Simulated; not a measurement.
Cs2WCl6 (from a published structure), relaxed with r2SCAN. Space group Fm-3m (No. 225), cubic; conventional cell a = 10.302 Å, 30.37 Å³ an atom. Around Cs lie 12 Cl at 3.65 Å; around W lie 6 Cl at 2.38 Å; around Cl lie 1 W at 2.38 Å and 4 Cs at 3.65 Å.

```
Cs W Cl
1.0
     0.00000    5.15098    5.15098
     5.15098    0.00000    5.15098
     5.15098    5.15098    0.00000
Cs W Cl
2 1 6
Direct
  0.25000 0.25000 0.25000
  0.75000 0.75000 0.75000
  0.00000 0.00000 0.00000
  0.23091 0.76909 0.76909
  0.76909 0.23091 0.76909
  0.76909 0.23091 0.23091
  0.23091 0.76909 0.23091
  0.76909 0.76909 0.23091
  0.23091 0.23091 0.76909
```

The questions ask for values computed with a plane-wave code on this geometry. Computed at 0 K without zero-point motion; no magnetic order is allowed.

Given (4×4×4 mesh): PBE gives no gap: the lowest nominally empty band dips 0.11 eV below the top of the last filled one (its bottom at Γ, the top at K–Γ (0.30 of the way from K)), so the cell is a metal or semimetal at this level.

Question: What does PBE+SOC give for the gap (4×4×4 mesh)?

Answer: PBE+SOC gives no gap: the lowest nominally empty band dips 0.09 eV below the top of the last filled one (its bottom at Γ, the top at K–Γ (0.30 of the way from K)), so the cell is a metal or semimetal at this level.

Question: How does the gap change from PBE to r2SCAN (4×4×4)?

Answer: With r2SCAN the bands overlap by 0.11 eV (counted from 1, band 37 peaks at K–Γ (0.30 of the way from K) and band 38 bottoms out at Γ): no gap.

Question: What do these levels agree on?

Answer: No level opens a gap, but no hybrid is among them, and semilocal functionals can close a real gap.

Only the levels marked +SOC include spin-orbit coupling.

Where an edge lies off the special points, it is a point of the mesh or the k point where a search put PBE's edge or least direct gap, reused for the other functionals, whose own edges may lie a little apart.

Timing: 5 timed runs behind this (inputs of 9 atoms) took 4.3 to 41 s of wall time each (median 10 s), on 2 threads of AMD EPYC 7R13 (Zen 3), plus one NVIDIA H100 GPU for one of the runs. For example: PBE band structure, 7.6 s on 2 threads; r2SCAN single point, 10 s on 2 threads; PBE relaxation, 10 s on 2 threads; r2SCAN relaxation, 41 s on 2 threads. Launch command of the longest: `dft run input.yaml --threads 2 --pin off --max-ram 20275MiB --backend cpu --events-out ev --progress --plain --runs-dir out`. This isn't a like-for-like benchmark. The hosts were shared with other jobs. The program was a development build.
